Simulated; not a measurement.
SiO2 (Cristobalite):

```xyz
12
Lattice="4.9820 0.0000 0.0000 0.0000 4.9820 0.0000 0.0000 0.0000 6.9630" Properties=species:S:1:pos:R:3 pbc="T T T"
Si    3.9805    1.0015    5.2222
Si    3.4925    3.4925    3.4815
Si    1.0015    3.9805    1.7408
Si    1.4895    1.4895    0.0000
O     0.5155    1.1951    5.7227
O     1.2959    3.0065    0.5004
O     4.4665    3.7869    2.2412
O     3.6861    1.9755    3.9819
O     3.0065    1.2959    6.4626
O     3.7869    4.4665    4.7218
O     1.9755    3.6861    2.9811
O     1.1951    0.5155    1.2403
```

| Property | Result |
| --- | --- |
| Program | unnamed code |
| Task | relaxation of cell and atoms |
| Functional | revPBE |
| Potentials or basis | built-in PAW |
| Cutoff | 420 eV (not typed: the program's choice for these potentials) |
| k mesh | 5 × 5 × 3 |
| Occupations | fermi-dirac, width 0.05 eV |
| Spin | no spin polarisation |

At the start: volume 14.40 Å³/atom.

Q: Where does the relaxation end?

A: It ends after 10 steps and the volume is 15.77 Å³/atom (+9.5 %); space group P4_12_12 (No. 92, to 0.05 Å).

The path:
| step | energy change (eV) | largest force (eV/Å) | volume (Å³) |
| --- | --- | --- | --- |
| 1 | 0.0000 | 0.5080 | 172.82 |
| 2 | -0.1494 | 0.2451 | 177.69 |
| 3 | -0.1946 | 0.0236 | 183.07 |
| 4 | -0.1939 | 0.0058 | 183.73 |
| 5 | -0.1917 | 0.0106 | 184.67 |
| 6 | -0.2431 | 0.0105 | 184.67 |
| 7 | -0.2407 | 0.0043 | 187.54 |
| 8 | -0.2372 | 0.0360 | 188.85 |
| 9 | -0.2361 | 0.0014 | 189.25 |
| 10 | -0.2507 | 0.0014 | 189.25 |

Final structure:
```
CELL_PARAMETERS angstrom
5.13402 0.00000 0.00000
0.00000 5.13402 0.00000
0.00000 0.00000 7.18002
ATOMIC_POSITIONS crystal
Si 0.78990 0.21010 0.75000
Si 0.71010 0.71010 0.50000
Si 0.21010 0.78990 0.25000
Si 0.28990 0.28990 0.00000
O 0.08568 0.24254 0.82950
O 0.25746 0.58568 0.07950
O 0.91432 0.75746 0.32950
O 0.74254 0.41432 0.57950
O 0.58568 0.25746 0.92050
O 0.75746 0.91432 0.67050
O 0.41432 0.74254 0.42050
O 0.24254 0.08568 0.17050
```

Caveat: the plane-wave basis is chosen anew once the cell has moved, so the energies of steps on either side of that aren't comparable; the pressure holds a Pulay correction of +0.4 GPa for the finite cutoff; the PAW data sets come from PBE, with cores solved anew for the run's functional, which leaves a small shift of forces and pressure.

Time and hardware: the revPBE cell relaxation behind this (12 atoms in its input) took 37 s of wall time on 4 threads of Arm Neoverse V1, with a peak memory of 0.5 GiB. Command: `dft run input.yaml --threads 4 --pin off --max-ram 11264MiB --backend cpu --events-out ev --progress --plain --runs-dir out`. The host was shared, and the program was a development build.
